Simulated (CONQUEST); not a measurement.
## ZrSiTe under changes of volume

One of the cells (21.695 Å³/atom); the others are scaled copies at fixed shape and fractional positions:

```
CELL_PARAMETERS angstrom
3.69000 0.00000 0.00000
0.00000 3.69000 0.00000
0.00000 0.00000 9.56000
ATOMIC_POSITIONS crystal
Te 0.00000 0.50000 0.64000
Te 0.50000 0.00000 0.36000
Zr 0.00000 0.50000 0.23000
Zr 0.50000 0.00000 0.77000
Si 0.50000 0.50000 0.00000
Si 0.00000 0.00000 0.00000
```

* Program: CONQUEST 1.3
* Functional: LDA
* Potentials or basis: PseudoDojo NC LDA, DZP, grid of 36 × 36 × 96 points
* k mesh: 7 × 7 × 3
* Occupations: fermi-dirac, width 0.05 eV
* Spin: no spin polarisation

| volume (Å³/atom) | energy over the lowest point (meV/atom) | pressure (GPa) | largest force (eV/Å) |
| --- | --- | --- | --- |
| 20.393 | 7.14 | 3.6 | 1.025 |
| 20.827 | 0.47 | 1.4 | 1.054 |
| 21.261 | 0.00 | -1.0 | 1.061 |
| 21.695 | 5.99 | -3.2 | 1.103 |
| 22.129 | 17.22 | -4.9 | 1.139 |
| 22.563 | ? | ? | ? |
| 22.997 | 51.78 | -8.0 | 1.178 |

What does the run at 22.563 Å³/atom give?

Energy over the lowest point 32.35 meV/atom; pressure -6.4 GPa; largest force 1.162 eV/Å.

Worked out: A Birch-Murnaghan fit of order 3 (a polynomial in V^(-2/3)) to the other rows has its minimum at 21.05 Å³/atom with B0 = V·E''(V) = 114 GPa and B' = 6.1 at fixed shape and positions, which overstates the stiffness. It gives 32.55 meV/atom at 22.563 Å³/atom, against the run's 32.35, and -dE/dV = -6.4 GPa, against -6.4.

Energies are extrapolated to zero smearing.

Caveats: the basis of atomic orbitals isn't converged, which shifts pressures, moduli and gaps; forces of over 1 eV/Å show positions far from the minimum, so gaps and moduli don't describe the material at rest.

Cost: 7 timed runs behind this (LDA equation of state) took 85 s to 1.8 min of wall time each (median 88 s), on one thread of Intel Xeon Platinum 8488C (Sapphire Rapids). Launch command: `OMP_NUM_THREADS=1 Conquest`. The hosts were shared with other jobs, which can slow a run.
